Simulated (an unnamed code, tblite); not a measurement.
CsCaBr₃: GFN1-xTB, run from Python

These are simulated results from tblite 0.8.0, not measurements. The cell began as a database structure and was relaxed with r2SCAN in plane waves (unnamed code). It may be hypothetical. All runs are without spin polarisation.

It is cubic, Pm-3m (No. 221); conventional cell a = 5.707 Å, 37.17 Å³ an atom. Around Cs lie 12 Br at 4.04 Å; around Ca lie 6 Br at 2.85 Å; around Br lie 2 Ca at 2.85 Å and 4 Cs at 4.04 Å.

tblite solves periodic systems at the zone centre alone, so the script builds a cluster of 2×2×2 conventional cells (40 atoms), which folds in a coarse mesh of k points.

The script, run.py:

```python
import json
from ase import Atoms
from ase.build import make_supercell
from ase.units import Bohr, GPa, Hartree
from tblite.interface import Calculator

atoms = Atoms(['Cs', 'Ca', 'Br', 'Br', 'Br'],
              cell=[[5.70662922, 0.0, 0.0], [0.0, 5.70662922, 0.0], [0.0, 0.0, 5.70662922]],
              scaled_positions=[[0.0, 0.0, 0.0], [0.5, 0.5, 0.5], [0.5, 0.0, 0.5], [0.0, 0.5, 0.5], [0.5, 0.5, 0.0]],
              pbc=True)
cluster = make_supercell(atoms, [[2, 0, 0], [0, 2, 0], [0, 0, 2]])
calc = Calculator('GFN1-xTB', cluster.numbers, cluster.positions / Bohr, lattice=cluster.cell[:] / Bohr, periodic=cluster.pbc)
calc.set('temperature', 0.02 / Hartree)
calc.set('max-iter', 150)
res = calc.singlepoint()
levels = res.get('orbital-energies') * Hartree
nv = round(res.get('orbital-occupations').sum() / 2)
cells = len(cluster) // len(atoms)
out = {'energy_per_cell': res.get('energy') * Hartree / cells, 'homo': levels[nv - 1], 'lumo': levels[nv],
       'stress': (-res.get('virial') * Hartree / cluster.get_volume() / GPa).tolist(), 'charges': res.get('charges')[:len(atoms)].tolist(), 'electrons': 2 * nv / cells}
json.dump(out, open('results.json', 'w'))
for key, value in out.items():
    print(key, value)
```

Command: `python run.py`.

Output:

```
------------------------------------------------------------
  cycle        total energy    energy error   density error
------------------------------------------------------------
      1     -103.0168595219  -1.0291924E+02   6.6261629E-01
      2     -103.3050514165  -2.8819189E-01   3.7917242E-01
      3      1211.322587273   1.3146276E+03   1.4553574E+00
      4     -26.15876236573  -1.2374813E+03   3.9022433E-01
      5      29.81569377489   5.5974456E+01   4.8580683E-01
      6     -49.15637746913  -7.8972071E+01   2.8876507E-01
      7     -79.03062657612  -2.9874249E+01   1.9315282E-01
      8     -87.73952831609  -8.7089017E+00   1.5545820E-01
      9     -98.32126778864  -1.0581739E+01   9.1488985E-02
     10     -98.26345748645   5.7810302E-02   9.1913018E-02
     11     -103.8766593454  -5.6132019E+00   8.2017607E-03
     12     -103.8371930015   3.9466344E-02   1.0056365E-02
     13     -103.8733676443  -3.6174643E-02   4.1623077E-03
     14     -103.8760002797  -2.6326355E-03   3.0016060E-03
     15     -103.8804667347  -4.4664550E-03   1.2601282E-03
     16     -103.8813085648  -8.4183008E-04   3.0801359E-04
     17     -103.8813647902  -5.6225449E-05   4.2626742E-05
     18     -103.8813656493  -8.5907303E-07   1.9067579E-05
------------------------------------------------------------

energy_per_cell -353.3444926776726
homo 42.09749208478314
lumo 45.1627290044859
stress [[-3.9390025203764263, -0.0030263350427251804, -0.0030263350425971166], [-0.003026335042725187, -3.9390025203746837, -0.0030263350425138937], [-0.0030263350425971058, -0.0030263350425139214, -3.939002520375378]]
charges [0.6256868610383632, 0.6735916874291079, -0.428809166398583, -0.4288091663986039, -0.42880916639874916]
electrons 24.0
```

The cycle table is in hartree for the whole cluster, and the lines after it are in eV (the energy for one cell). The printed stress is in GPa and positive in compression, and the pressure is its mean diagonal.

GFN1-xTB gives a gap of 3.07 eV. On the same cell, plane-wave PBE (unnamed code, 4×4×4 k points and the special points) gives a gap of 4.48 eV and r2SCAN a gap of 5.20 eV; on shared hosts these took about 4.9 and 12 core-seconds on the 5-atom cell. Spin-orbit coupling, left out in all these runs, can cut or reorder the gap by tenths of an eV, up to about 1 eV with Pb or Bi. xTB was fitted to molecules, so gaps, charges and pressures of solids can be far off, and the gap also depends on the size of the cluster.

The same script was run on cells scaled at fixed shape and fractional coordinates:

```
volume (Å³/atom)  energy (meV/atom)  pressure (GPa, positive in compression)  gap (eV)
           32.71              -88.8                                    -2.11      3.85
           34.94              -50.6                                    -3.27      3.43
           37.17                0.0                                    -3.94      3.07
           39.40               57.8                                    -4.32      2.75
           41.63              119.4                                    -4.51      2.47
```

The minimum lies beyond the smallest of these volumes.

xTB was fitted mostly to molecules, and a small cluster samples few k points, so gaps, pressures and kinks along a curve can be far from a solid's.

The runs are scalar-relativistic, without spin-orbit coupling.
